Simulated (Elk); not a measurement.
**Ta: equation of state with LDA**

**Measured values to compare with.**

From “Pressure effects on the electronic structure and superconductivity of (TaNb)0.67(HfZrTi)0.33 high entropy alloy”, 2019, arxiv:1910.08312, for a bulk crystal of Ta: bulk modulus 194 GPa.

Ta:

```
Ta
1.0
    -1.65128    1.65128    1.65128
     1.65128   -1.65128    1.65128
     1.65128    1.65128   -1.65128
Ta
1
Direct
  0.00000 0.00000 0.00000
```

- Program: Elk 11.2.3 (patched build)
- Task: equation of state
- Functional: LDA
- Potentials or basis: APW+lo converged
- rgkmax: 10
- k mesh: 11 × 11 × 11
- Occupations: fermi-dirac, width 0.05 eV
- Spin: no spin polarisation

The equilibrium volume is 17.20 Å³/atom and the bulk modulus is 227 GPa. The pressure derivative of the bulk modulus is 4.3.

Energy against volume, from the lowest point:
| volume (Å³/atom) | energy (meV/atom) |
| --- | --- |
| 16.930 | 2.69 |
| 17.290 | 0.00 |
| 17.650 | 7.74 |
| 18.010 | 24.75 |
| 18.371 | 50.07 |
| 18.731 | 82.76 |
| 19.091 | 122.20 |

All runs of the series together: 2 min on 2 threads of Arm Neoverse V2, on a shared host.

Against the measured bulk modulus of Ta, 194 GPa (quoted in “Pressure effects on the electronic structure and superconductivity of (TaNb)0.67(HfZrTi)0.33 high entropy alloy”, 2019, arxiv:1910.08312), the calculated 227 GPa is off by +16.8 %. The fit is for a static lattice scaled at fixed shape and fixed fractional positions.

Spin-orbit coupling is left out, which matters for the levels of Ta. LDA usually gives volumes a few per cent too small.
